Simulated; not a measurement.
All numbers below come from DFT PBE, scalar-relativistic, plane waves, PAW.

Structure of Li$_{2}$CN$_{2}$:

```
Li C N
1.0
    -1.85264    1.85264    4.35979
     1.85264   -1.85264    4.35979
     1.85264    1.85264   -4.35979
Li C N
2 1 2
Cartesian
  0.0000 1.8526 2.1799
  1.8526 0.0000 2.1799
  0.0000 0.0000 0.0000
  0.0000 0.0000 1.2364
  0.0000 0.0000 7.4832
```

Plane waves to 420 eV, a k mesh through Γ of 10×10×10 on the computed 5-atom cell and Gaussian smearing (0.02 eV); no spin polarisation.

Levels along Γ–X–P–N–Γ–M–S | S0–Γ | X–R | G–M, in eV from a zero inside the gap, sorted by energy at each point. Points in fractions of the primitive reciprocal vectors: Γ (0.000 0.000 0.000), X (0.000 0.000 0.500), P (0.250 0.250 0.250), N (0.000 0.500 0.000), M (0.500 0.500 -0.500), S (0.295 0.705 -0.295), S0 (-0.295 0.295 0.295), R (-0.090 0.090 0.500), G (0.500 0.500 -0.090).
```tsv
point	k (1/Å, with 2π)	band 7	band 8	band 9	band 10	band 11	band 12	band 13
Γ	0.000	-5.74	-5.30	-3.12	-3.12	2.09	4.83	5.25
-	0.600	-6.13	-5.89	-3.17	-2.75	3.75	4.37	5.12
X	1.199	-6.48	-6.29	-3.23	-2.45	3.66	4.07	5.01
-	1.379	-6.52	-6.29	-3.12	-2.57	3.86	4.19	4.81
P	1.559	-6.60	-6.29	-2.85	-2.85	4.32	4.34	4.34
-	1.983	-6.25	-6.03	-2.89	-2.64	4.22	4.24	4.92
N	2.407	-5.88	-5.85	-2.92	-2.40	4.14	4.26	5.03
-	2.868	-5.80	-5.64	-3.00	-2.77	3.09	4.67	4.75
Γ	3.329	-5.74	-5.30	-3.12	-3.12	2.09	4.83	5.25
-	3.689	-5.99	-5.73	-2.52	-2.52	2.02	4.27	4.27
M	4.049	-6.18	-6.18	-1.88	-1.88	1.88	3.34	3.34
-	4.396	-6.24	-6.10	-2.16	-1.96	2.61	3.44	3.50
S	4.744	-6.44	-5.92	-2.67	-2.23	3.69	3.96	4.45
S0	4.744	-6.44	-5.92	-2.67	-2.23	3.69	3.96	4.45
-	5.244	-5.80	-5.76	-3.06	-2.82	3.40	4.74	4.84
Γ	5.745	-5.74	-5.30	-3.12	-3.12	2.09	4.83	5.25
X	5.745	-6.48	-6.29	-3.23	-2.45	3.66	4.07	5.01
-	5.853	-6.46	-6.30	-3.21	-2.44	3.66	4.09	5.00
R	5.961	-6.43	-6.34	-3.12	-2.40	3.64	4.13	4.97
G	5.961	-6.43	-6.34	-3.12	-2.40	3.64	4.13	4.97
-	6.453	-6.38	-6.16	-2.35	-2.09	3.32	3.46	3.69
M	6.944	-6.18	-6.18	-1.88	-1.88	1.88	3.34	3.34
```

Cost: 1 run of about 1.6 core-minutes, on Arm Neoverse V1 (shared hosts).